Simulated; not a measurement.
Write the native input for the program that does the following.

* Task: band structure
* Functional: HSE06
* Potentials or basis: built-in PAW
* Cutoff: 420 eV (not typed: the program's choice for these potentials)
* k mesh: 6 × 6 × 4
* Occupations: fermi-dirac, width 0.05 eV
* Spin: no spin polarisation
* Path: [["G", "M", "K", "G", "A", "L", "H", "A"], ["L", "M"], ["K", "H"]]
* Points for each segment of the path: 4

HfSeS:

```
Hf Se S
1.0
     3.70204    0.00000    0.00000
    -1.85102    3.20606    0.00000
     0.00000    0.00000    6.28316
Hf Se S
1 1 1
Direct
  0.00000 0.00000 0.98812
  0.33333 0.66667 0.24248
  0.66667 0.33333 0.76939
```

The cell comes from a database or a generator and needn't be the stable form of this composition.

One way to write it, as run:

input

```
crystal:
  lattice:
    - [3.7020407655, 0.0, 0.0]
    - [-1.8510203828, 3.2060613488, 0.0]
    - [0.0, 0.0, 6.2831612907]
  atoms:
    - { symbol: Hf, position: [0.0, 0.0, 0.98812109] }
    - { symbol: Se, position: [0.3333333333, 0.6666666667, 0.24248426] }
    - { symbol: S, position: [0.6666666667, 0.3333333333, 0.76939465] }
hamiltonian:
  xc: hse06
  pseudopotentials: { kind: paw }
kpoints:
  mp_grid: { grid: [6, 6, 4] }
  band_path:
    path:
      - [[0.0, 0.0, 0.0], [0.5, 0.0, 0.0], [0.3333333333, 0.3333333333, 0.0], [0.0, 0.0, 0.0], [0.0, 0.0, 0.5], [0.5, 0.0, 0.5], [0.3333333333, 0.3333333333, 0.5], [0.0, 0.0, 0.5]]
      - [[0.5, 0.0, 0.5], [0.5, 0.0, 0.0]]
      - [[0.3333333333, 0.3333333333, 0.0], [0.3333333333, 0.3333333333, 0.5]]
    npoints: 4
scf:
  occupations: { method: fermi_dirac, width: 0.05 }
  n_extra_bands: 7
output:
  forces: true
  stress: true
  eigenvalues: true
  fatbands: false
  write_density: true
  write_potential: true
  elf: true
  volumetric_format: npy
```

It gave:

```
Pressure                : 1.0 GPa
Largest force           : 0.095 eV/Å
Band gap on the k mesh  : 1.52 eV, indirect (least direct gap 2.47 eV)
Band gap along the path : 1.52 eV, indirect (least direct gap 2.47 eV)
```

Caveat: spin-orbit coupling is left out, which moves the levels of the heavy elements; this functional lacks dispersion, which binds the layers, so the pressure and a relaxed spacing across them are unreliable; the PAW data sets come from PBE, with cores solved anew for the run's functional, which leaves a small shift of forces and pressure; the thresholds are loose for stress.

Run time: 95 s on 1 × NVIDIA H100 80GB HBM3 with 2 threads of AMD EPYC 7R13 Processor (Zen 3) (shared host), peak memory 3.4 GiB.
